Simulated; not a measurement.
Input and command of a calculation (plane waves; scalar-relativistic PAW potentials unless the input names others):

```yaml
crystal:
  lattice:
    - [2.6711437785, 1.5421855796, 4.736637621]
    - [-2.6711437785, 1.5421855796, 4.736637621]
    - [0.0, -3.0843711591, 4.736637621]
  atoms:
    - { symbol: Zn, position: [0.3070999052, 0.277044265, 0.2660431372] }
    - { symbol: Zn, position: [0.7697309605, 0.7725752555, 0.8078810912] }
    - { symbol: Sn, position: [0.0049640687, 0.0039468712, -0.0033347958] }
    - { symbol: Sn, position: [0.4968771639, 0.5029797458, 0.5057192344] }
    - { symbol: O, position: [0.8991350468, 0.2416026859, 0.594641178] }
    - { symbol: O, position: [0.6157279028, 0.8880223127, 0.1908133974] }
    - { symbol: O, position: [0.2077181585, 0.6096258259, 0.8927470402] }
    - { symbol: O, position: [0.0955507359, 0.7391791239, 0.3984965626] }
    - { symbol: O, position: [0.6874528279, 0.3874081654, 0.1172313633] }
    - { symbol: O, position: [0.3939996719, 0.1072128075, 0.71350229] }
basis:
  ecutwfc: 420
kpoints:
  mp_grid: { grid: [6, 6, 6] }
hamiltonian:
  xc: pbe
scf:
  occupations: { method: gaussian, width: 0.05 }
  max_iter: 100
output:
  forces: true
  eigenvalues: true
  stres: true
```

```bash
dft run input.yaml --threads 2 --pin off --max-ram 5120MiB --backend cpu --events-out ev --progress --plain --runs-dir out
```

What is wrong with this input?

The program refuses it, because of a misspelt key (the key output.stress typed as stres). With the key spelt rightly it is accepted.

Abridged log:
```
Error: YAML parse error: error: line 29 column 3: unknown field `stres`, expected one of write_density, write_potential, write_potential_components, volumetric_format, write_bands, fatbands, populations, hubbard, elf, band_densities, bader, dos, optics, efg, charged_corrections, wannier, polarization, topological_invariants, transmission, current_voltage, crpa, pair_interaction, rpa_energy, embedding, core_levels, xc_energy_on_converged_density, boltztrap, local_orbitals, orbitals, eigenstates, states_by_energy, atomic_orbital_hamiltonian, active_space, given_orbital_levels, support_matrices,  ...
  --> <input>:29:3
   |
27 |   forces: true
28 |   eigenvalues: true
29 |   stres: true
   |   ^ unknown field `stres`, expected one of write_density, write_potential, write_potential_components, volumetric_format, write_bands, fatbands, populations, hubbard, elf, band_densities, bader, dos, optics, efg, charged_corrections, wannier, polarization, topological_invariants, transmission, current_voltage, crpa, pair_interaction, rpa_energy, embedding, core_levels, xc_energy_on_converged_density, boltztrap, local_orbitals, orbitals, eigenstates, states_by_energy, atomic_orbital_hamiltonian, active_space, given_orbital_levels, support_matrices, forces, stress, cutoff_correction, eigenv ...
```